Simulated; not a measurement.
Runs of the program on ZrB. The structure is cubic, space group Fm-3m (No. 225). The conventional cell has a = 4.650 Å, b = 4.650 Å, c = 4.650 Å, α = 90.00°, β = 90.00°, γ = 90.00°. Around Zr (site symmetry m-3m) lie 6 B at 2.33 Å. B (site symmetry m-3m) is surrounded by 6 Zr at 2.33 Å.

```tsv
task	level	cell	k mesh	cutoff (eV)	share of exact exchange	mesh quality	gap on the mesh (eV)	pressure (GPa)	relaxed volume (Å³/atom)
single point	HSE06	as given	6 × 6 × 6	420	0.25	coarse	none	33.9	-
relaxation of cell and atoms	BLYP	relaxed	10 × 10 × 10	420	-	not flagged	none	0.0	15.27
relaxation of cell and atoms	revPBE	relaxed	10 × 10 × 10	420	-	not flagged	none	0.0	14.93
relaxation of cell and atoms	r2SCAN	relaxed	10 × 10 × 10	500	-	not flagged	none	0.0	14.82
relaxation of cell and atoms	PBEsol	relaxed	10 × 10 × 10	420	-	not flagged	none	0.0	(a)
```

Alike in all rows: potentials or basis built-in PAW; no spin polarisation; smearing fermi-dirac 0.05 eV.

Q: Fill in the values left out.

A: (a) 14.36.

Caveats: some runs use coarse meshes; the PAW data sets come from PBE, with cores solved anew for the run's functional, which leaves a small shift of forces and pressure; the plane-wave basis is chosen anew once the cell has moved, so the energies of steps on either side of that aren't comparable (some runs); the volume moved by over 15 % (some runs); the pressure on the cell as given is tens of GPa (some runs); the thresholds are loose for stress (some runs).

A k mesh can miss the band edges, and the runs leave out spin-orbit coupling on Zr.

A gap of «none» marks a metal or a gap under the smearing width.

Wall-clock times with 2 atoms in the input: PBEsol cell relaxation, 5.5 s; revPBE cell relaxation, 5.8 s; BLYP cell relaxation, 6.4 s; r2SCAN cell relaxation, 11 s; HSE06 single point, 19 s. They ran on 2 threads of Intel Xeon Platinum 8259CL (Skylake/Cascade Lake). Launch command: `dft run input.yaml --threads 2 --pin off --max-ram 5632MiB --backend cpu --events-out ev --progress --plain --runs-dir out`. This isn't a like-for-like benchmark. The hosts were shared, so the times are rough. The program was a development build.
